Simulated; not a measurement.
**PbClF: how the free axis answers a strain**

PbClF, P4/nmm, a = 4.112 Å, c = 7.249 Å. The structure is a COD entry; whether it is the stable form wasn't checked. The program: PBE+D3(BJ), PAW, 420 eV, Γ-centred 6×6×4 mesh on 6 atoms, Gaussian smearing 0.02 eV; no spin polarisation. Series: biaxial strain in the a-b plane, c and atoms relaxed; x is the strain in per cent. y is the change of c in per cent of 7.249 Å.

```
x (%) y (%)
 -6.0      ?
 -4.0   5.56
 -2.0   2.62
  0.0   0.00
  2.0  -2.35
  4.0  -4.65
  6.0  -6.90
```

**Question.** Fit y = c1 x + c2 x² to the other rows, say what c1 measures, and predict the missing y.

**Answer.** Least squares on the rows shown. y = −1.281 x + 0.02384 x². With no stress along c, c1 = −2C13/C33 = -1.281. At x = -6.0 the fit asked for gives 8.54 %. The run gave 9.10 %, so the fit is 0.56 % too low, 3.5 % of the span of the series, against an rms of 0.08 % on the fitted rows. The row lies outside the fitted range. With a term in x³ added, a fit to the same known rows predicts 8.98 %, so most of the miss is curvature that the known rows already hold.

In 1 of the 7 runs an atom lies near a switch of its D3 coefficient C6 between reference coordination numbers, so the dispersion energy changes steeply there and can bend the curve. Spin–orbit coupling is left out, which can shift energies with elements as heavy as these.

Cost: 7 runs of about 5.6 core-minutes in all, on Arm Neoverse V2 (shared hosts).